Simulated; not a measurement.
**Point defect: Tl on a B site in BP**

Theory: DFT PBE, scalar-relativistic, plane waves, PAW. Run with 420 eV cutoff, 1×1×1 k-mesh, Gaussian smearing of 0.01 eV, collinear spin in charge +1, -1 alone.

Host crystal, relaxed:

```xyz
2
Lattice="0.0000 2.2741 2.2741 2.2741 0.0000 2.2741 2.2741 2.2741 0.0000" Properties=species:S:1:pos:R:3 pbc="T T T"
B     0.0000    0.0000    0.0000
P     1.1370    1.1370    1.1370
```

Supercell of 54 atoms, rows in host cell vectors: 3 0 -3; 0 0 -3; 0 3 -3. Atoms relax at the host's cell, keeping the symmetry that the supercell leaves at the site. The cell is small, so energies carry finite-size errors of tenths of an eV. The zone centre alone is far too coarse a mesh for this cell, so the numbers show that error and aren't the defect's converged properties. The host's Kohn–Sham gap is 1.25 eV.

Spin-orbit coupling is left out, which matters for the bands and energies of heavy elements.

Defect: Tl on a B site, charge 0.

Command:

```bash
dft run input.yaml --threads 4 --pin off --max-ram 8192MiB --backend cpu --events-out ev --progress --plain --runs-dir out
```

The input:

```yaml
crystal:
  lattice:
    - [-6.8222892028, 0.0, 6.8222892028]
    - [-6.8222892028, -6.8222892028, 0.0]
    - [0.0, -6.8222892028, 6.8222892028]
  atoms:
    - { symbol: Tl, position: [0.3333333333, 0.3333333333, 0.0] }
    - { symbol: B, position: [0.3333333333, 0.0, 0.0] }
    - { symbol: B, position: [0.3333333333, 0.6666666667, 0.0] }
    - { symbol: B, position: [0.3333333333, 0.3333333333, 0.3333333333] }
    - { symbol: B, position: [0.3333333333, 0.0, 0.3333333333] }
    - { symbol: B, position: [0.3333333333, 0.6666666667, 0.3333333333] }
    - { symbol: B, position: [0.3333333333, 0.3333333333, 0.6666666667] }
    - { symbol: B, position: [0.3333333333, 1.0, 0.6666666667] }
    - { symbol: B, position: [0.3333333333, 0.6666666667, 0.6666666667] }
    - { symbol: B, position: [0.6666666667, 0.3333333333, 0.0] }
    - { symbol: B, position: [0.6666666667, 0.0, 0.0] }
    - { symbol: B, position: [0.6666666667, 0.6666666667, 0.0] }
    - { symbol: B, position: [0.6666666667, 0.3333333333, 0.3333333333] }
    - { symbol: B, position: [0.6666666667, 1.0, 0.3333333333] }
    - { symbol: B, position: [0.6666666667, 0.6666666667, 0.3333333333] }
    - { symbol: B, position: [0.6666666667, 0.3333333333, 0.6666666667] }
    - { symbol: B, position: [0.6666666667, 0.0, 0.6666666667] }
    - { symbol: B, position: [0.6666666667, 0.6666666667, 0.6666666667] }
    - { symbol: B, position: [0.0, 0.3333333333, 0.0] }
    - { symbol: B, position: [0.0, 1.0, 0.0] }
    - { symbol: B, position: [0.0, 0.6666666667, 0.0] }
    - { symbol: B, position: [0.0, 0.3333333333, 0.3333333333] }
    - { symbol: B, position: [0.0, 0.0, 0.3333333333] }
    - { symbol: B, position: [0.0, 0.6666666667, 0.3333333333] }
    - { symbol: B, position: [0.0, 0.3333333333, 0.6666666667] }
    - { symbol: B, position: [0.0, 0.0, 0.6666666667] }
    - { symbol: B, position: [0.0, 0.6666666667, 0.6666666667] }
    - { symbol: P, position: [0.0833333333, 0.4166666667, 0.0833333333] }
    - { symbol: P, position: [0.0833333333, 0.0833333333, 0.0833333333] }
    - { symbol: P, position: [0.0833333333, 0.75, 0.0833333333] }
    - { symbol: P, position: [0.0833333333, 0.4166666667, 0.4166666667] }
    - { symbol: P, position: [0.0833333333, 0.0833333333, 0.4166666667] }
    - { symbol: P, position: [0.0833333333, 0.75, 0.4166666667] }
    - { symbol: P, position: [0.0833333333, 0.4166666667, 0.75] }
    - { symbol: P, position: [0.0833333333, 0.0833333333, 0.75] }
    - { symbol: P, position: [0.0833333333, 0.75, 0.75] }
    - { symbol: P, position: [0.4166666667, 0.4166666667, 0.0833333333] }
    - { symbol: P, position: [0.4166666667, 0.0833333333, 0.0833333333] }
    - { symbol: P, position: [0.4166666667, 0.75, 0.0833333333] }
    - { symbol: P, position: [0.4166666667, 0.4166666667, 0.4166666667] }
    - { symbol: P, position: [0.4166666667, 0.0833333333, 0.4166666667] }
    - { symbol: P, position: [0.4166666667, 0.75, 0.4166666667] }
    - { symbol: P, position: [0.4166666667, 0.4166666667, 0.75] }
    - { symbol: P, position: [0.4166666667, 0.0833333333, 0.75] }
    - { symbol: P, position: [0.4166666667, 0.75, 0.75] }
    - { symbol: P, position: [0.75, 0.4166666667, 0.0833333333] }
    - { symbol: P, position: [0.75, 0.0833333333, 0.0833333333] }
    - { symbol: P, position: [0.75, 0.75, 0.0833333333] }
    - { symbol: P, position: [0.75, 0.4166666667, 0.4166666667] }
    - { symbol: P, position: [0.75, 0.0833333333, 0.4166666667] }
    - { symbol: P, position: [0.75, 0.75, 0.4166666667] }
    - { symbol: P, position: [0.75, 0.4166666667, 0.75] }
    - { symbol: P, position: [0.75, 0.0833333333, 0.75] }
    - { symbol: P, position: [0.75, 0.75, 0.75] }
  host:
    lattice:
      - [0.0, 2.2740964009, 2.2740964009]
      - [2.2740964009, 0.0, 2.2740964009]
      - [2.2740964009, 2.2740964009, 0.0]
    atoms:
      - { symbol: B, position: [0.0, 0.0, 0.0] }
      - { symbol: P, position: [0.25, 0.25, 0.25] }
basis:
  ecutwfc: 420
  xc_grid: 2
kpoints:
  mp_grid: { grid: [1, 1, 1], shift: [0.0, 0.0, 0.0] }
hamiltonian:
  xc: pbe
scf:
  occupations: { method: gaussian, width: 0.01 }
output:
  forces: true
  stress: false
  eigenvalues: true
  charged_corrections:
    defect_position: [0.33333333, 0.33333333, 0.0]
    epsilon: [[9.2563, 0.0, 0.0], [0.0, 9.2563, 0.0], [0.0, 0.0, 9.2563]]
relax:
  adjacent_minimum: "off"
  f_tol: 0.025
  max_steps: 45
```

From the output:

```
Warning: RAYON_NUM_THREADS=4 ignored (pool sized by the plan → 4); use --threads N
Crystal: 54 atoms, lattice volume = 635.068 Å³
Basis set: ecut = 420 eV, 12339 PW (Γ), exchange–correlation on 144×144×144 points (8 copies of the dense FFT grid, shifted against one another)
Bands: 167, of which v1, the nominal top of the filled ones, is band 113 counted from 1 (112 counted from 0)
Symmetry: 24 space group operations
Space group: F-43m (ITA 216), of the structure as read, at distance tolerance 8.6e-5 Å
k-points: 1
relax step   1: F+E_penalty+E_count = -35891.46415104 eV  Δ(F+E_penalty+E_count) = +0.000e0 eV  max|allowed force component| = 9.012e0 eV/Å  Δτ_max = 0.0000 Å
relax step   2: F+E_penalty+E_count = -35899.11302392 eV  Δ(F+E_penalty+E_count) = -7.649e0 eV  max|allowed force component| = 2.825e0 eV/Å  Δτ_max = 0.1950 Å
relax step   3: F+E_penalty+E_count = -35900.67008995 eV  Δ(F+E_penalty+E_count) = -1.557e0 eV  max|allowed force component| = 1.042e0 eV/Å  Δτ_max = 0.1053 Å
relax step   4: F+E_penalty+E_count = -35900.99385910 eV  Δ(F+E_penalty+E_count) = -3.238e-1 eV  max|allowed force component| = 2.602e-1 eV/Å  Δτ_max = 0.0703 Å
relax step   5: F+E_penalty+E_count = -35901.02089134 eV  Δ(F+E_penalty+E_count) = -2.703e-2 eV  max|allowed force component| = 1.444e-1 eV/Å  Δτ_max = 0.0313 Å
relax step   6: F+E_penalty+E_count = -35901.02490281 eV  Δ(F+E_penalty+E_count) = -4.011e-3 eV  max|allowed force component| = 3.233e-3 eV/Å  Δτ_max = 0.0055 Å
relax step   7: F+E_penalty+E_count = -35901.02490305 eV  Δ(F+E_penalty+E_count) = -2.388e-7 eV  max|allowed force component| = 3.189e-3 eV/Å  Δτ_max = 0.0000 Å
SCF converged after 3 iterations
Free energy (F): -35901.024903 eV
E sigma→0 (E₀):  -35901.024903 eV
Fermi energy:    10.581526 eV
```

The relaxation gained 9.56 eV in 7 steps. Time: 18 s on 4 threads of Intel(R) Xeon(R) 6975P-C (Granite Rapids), on a shared host, peak memory 0.83 GiB.